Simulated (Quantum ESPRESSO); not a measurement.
A calculation with Quantum ESPRESSO 7.5 of LuHg (native input, structure typed inline):

The input pw.in:

```
&CONTROL
  calculation = 'scf'
  prefix = 'pwscf'
  outdir = './tmp'
  pseudo_dir = './pseudo'
  tprnfor = .true.
  tstress = .true.
  disk_io = 'nowf'
/
&SYSTEM
  ibrav = 0
  nat = 2
  ntyp = 2
  ecutwfc = 60
  ecutrho = 440
  nbnd = 31
  occupations = 'smearing'
  smearing = 'fd'
  degauss = 0.00367493
/
&ELECTRONS
  conv_thr = 4d-10
  electron_maxstep = 120
  mixing_beta = 0.5
/
ATOMIC_SPECIES
Hg   200.5920 Hg_ONCV_PBE-1.0.oncvpsp.upf
Lu   174.9668 Lu.paw.z_25.atompaw.wentzcovitch.v1.2.upf
CELL_PARAMETERS angstrom
   3.6070000000    0.0000000000    0.0000000000
   0.0000000000    3.6070000000    0.0000000000
   0.0000000000    0.0000000000    3.6070000000
ATOMIC_POSITIONS crystal
Hg     0.0000000000    0.0000000000    0.0000000000
Lu     0.5000000000    0.5000000000    0.5000000000
K_POINTS automatic
7 7 7 0 0 0
```

Potentials or basis: SSSP 1.3 efficiency PBE.

The run is started by

```console
$ OMP_NUM_THREADS=1 pw.x -in pw.in > pw.out
```

Question: Write the same calculation in another form: ASE script, Cartesian positions.

Answer: As run:

File run.py:

```python
import numpy as np
from ase.calculators.espresso import Espresso, EspressoProfile
from ase.io import read

atoms = read('LuHg.xyz')

input_data = {
    'control': {'calculation': 'scf', 'prefix': 'pwscf', 'outdir': './tmp', 'tprnfor': True, 'tstress': True, 'disk_io': 'nowf'},
    'system': {'ecutwfc': 60.0, 'ecutrho': 440.0, 'nbnd': 31, 'occupations': 'smearing', 'smearing': 'fd', 'degauss': 0.00367493},
    'electrons': {'conv_thr': 4e-10, 'electron_maxstep': 120, 'mixing_beta': 0.5},
}
pseudopotentials = {'Lu': 'Lu.paw.z_25.atompaw.wentzcovitch.v1.2.upf', 'Hg': 'Hg_ONCV_PBE-1.0.oncvpsp.upf'}
profile = EspressoProfile(command='pw.x', pseudo_dir='pseudo')
dft = Espresso(profile=profile, input_data=input_data, pseudopotentials=pseudopotentials, kpts=(7, 7, 7), koffset=(0, 0, 0))
atoms.calc = dft

print(f'energy {atoms.get_potential_energy():.8f} eV')
print('forces (eV/A)')
print(np.round(atoms.get_forces(), 6))
print('stress (eV/A^3, Voigt)')
print(np.round(atoms.get_stress(), 8))
print(f'Fermi level {dft.get_fermi_level():.4f} eV')
```

Contents of LuHg.xyz:

```xyz
2
Lattice="3.6070000000 0.0000000000 0.0000000000 0.0000000000 3.6070000000 0.0000000000 0.0000000000 0.0000000000 3.6070000000" Properties=species:S:1:pos:R:3 pbc="T T T"
Hg     0.0000000000      0.0000000000      0.0000000000
Lu     1.8035000000      1.8035000000      1.8035000000
```

Potentials or basis: SSSP 1.3 efficiency PBE.

Command:

```sh
$ OMP_NUM_THREADS=1 python run.py
```

Both were run:

|  | native input, structure typed inline | ASE script, Cartesian positions |
| --- | --- | --- |
| Pressure | 2.6 GPa | 2.6 GPa |
| Band gap on the k mesh | none (metal or under the smearing width) | none (metal or under the smearing width) |

Keys that steer only the numerical path or the files written may differ.

Time and hardware: two timed runs behind this (PBE single point; inputs of 2 atoms) needed 45 s of wall time each, on one thread of Arm Neoverse V2. The hosts were shared, so the times are rough.
